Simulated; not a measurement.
## Where the states of LaB₂Rh₃ lie

```
CELL_PARAMETERS angstrom
5.48300 0.00000 0.00000
-2.74150 4.74842 0.00000
0.00000 0.00000 3.14100
ATOMIC_POSITIONS crystal
La 0.00000 0.00000 0.00000
B 0.33333 0.66667 0.00000
B 0.66667 0.33333 0.00000
Rh 0.50000 0.00000 0.50000
Rh 0.50000 0.50000 0.50000
Rh 0.00000 0.50000 0.50000
```

The cell is COD entry 1510739, as deposited and not checked against the literature; nothing was relaxed.

Spin–orbit coupling is left out, though it moves levels of the heavy atoms by tenths of an eV or more.

All numbers below come from DFT, PBE, all-electron LAPW, scalar-relativistic.

Settings: a Γ-centred 6×6×9 k mesh, Fermi–Dirac smearing of 0.08 eV, basis error target 0.5 meV/atom, no spin polarisation.

Problem. Which of the resolved shells contributes most within 0.3 eV of the Fermi level?

Solution. Rh 4d, with 48 % of all states there; B 2p follows with 23 %.

Problem. Where is the centre of the filled Rh 4d states between -14 eV and the top of the filled states?

Solution. -3.18 eV from the Fermi level.

Problem. Tabulate the density of states.

Solution. States per eV and cell, averaged over 0.4 eV, from -10.2 to 2.4 eV, with energies (bin centres) from the Fermi level; empty bins are left out. The partial columns, the largest 4 alone, are projections on Löwdin-orthogonalised atomic shells (those that the program's projection atoms carry: the occupied ones and, for some elements, an empty d or f shell; other empty shells have no column), summed over atoms of an element. Weights on diffuse s and p shells depend on that basis and aren't pure angular character.
```
E (eV)  total  Rh 4d  B 2p  La 4f  La 5d
 -10.1   0.18   0.02  0.00   0.00   0.00
  -9.7   0.43   0.06  0.01   0.00   0.01
  -9.3   0.72   0.11  0.03   0.00   0.02
  -8.9   1.04   0.18  0.06   0.00   0.03
  -8.5   1.90   0.66  0.08   0.00   0.08
  -8.1   3.60   1.17  0.13   0.01   0.22
  -7.7   1.67   0.51  0.11   0.00   0.08
  -7.3   0.39   0.10  0.03   0.00   0.02
  -6.9   0.06   0.02  0.01   0.00   0.01
  -6.5   0.71   0.30  0.18   0.00   0.03
  -6.1   0.92   0.45  0.27   0.00   0.04
  -5.7   1.86   0.98  0.55   0.00   0.10
  -5.3   4.40   2.49  1.32   0.01   0.14
  -4.9   5.45   3.39  1.39   0.01   0.22
  -4.5   6.03   4.31  1.16   0.03   0.21
  -4.1   7.47   5.48  1.11   0.03   0.45
  -3.7   6.21   4.46  0.98   0.03   0.35
  -3.3   6.55   4.72  0.81   0.03   0.47
  -2.9   4.59   3.24  0.69   0.02   0.30
  -2.5   5.67   4.41  0.35   0.05   0.50
  -2.1   8.81   7.43  0.36   0.09   0.54
  -1.7   9.50   8.06  0.47   0.12   0.46
  -1.3   4.94   4.34  0.26   0.07   0.12
  -0.9   2.65   1.75  0.38   0.05   0.26
  -0.5   2.00   1.04  0.42   0.03   0.28
  -0.1   2.98   1.47  0.72   0.08   0.37
   0.3   2.45   1.05  0.47   0.10   0.65
   0.7   2.43   0.92  0.38   0.14   0.80
   1.1   2.86   1.14  0.61   0.22   0.65
   1.5   4.78   1.80  1.05   0.55   1.00
   1.9   6.08   1.69  0.94   1.70   1.32
   2.3   6.67   0.67  0.65   4.54   0.56
```

Cost: the run behind this (6 atoms in its input) needed 84 s on 2 threads (processor not recorded). The program was a development build.
